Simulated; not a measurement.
Level of theory: DFT PBEsol, scalar-relativistic, plane waves, PAW.

Cutoff 420 eV; k points 9×9×9 on the computed 3-atom cell (Γ-centred); Gaussian smearing, width 0.02 eV; no spin polarisation.

Structure with the computed forces (eV/Å) in the last three columns:

```xyz
3
Lattice="1.9934 1.1509 6.1879 -1.9934 1.1509 6.1879 0.0000 -2.3018 6.1879" Properties=species:S:1:pos:R:3:forces:R:3 pbc="T T T" pressure_GPa=9.55
Cd    0.0000    0.0000    0.0000    0.0000    0.0000    0.0000
Br    0.0000    0.0000    4.9454    0.0000    0.0000   -2.1100
Br    0.0000    0.0000   13.6184    0.0000    0.0000    2.1100
```

Stress tensor (GPa, compression positive):

```
9.48 0.00 0.00
0.00 9.48 0.00
0.00 0.00 9.71
```

 The cell holds layers, and where no dispersion correction was added their binding is poorly described.

The PBEsol single point behind this (3 atoms in its input) took 14 s of wall time on one thread (processor not recorded). The program was a development build.
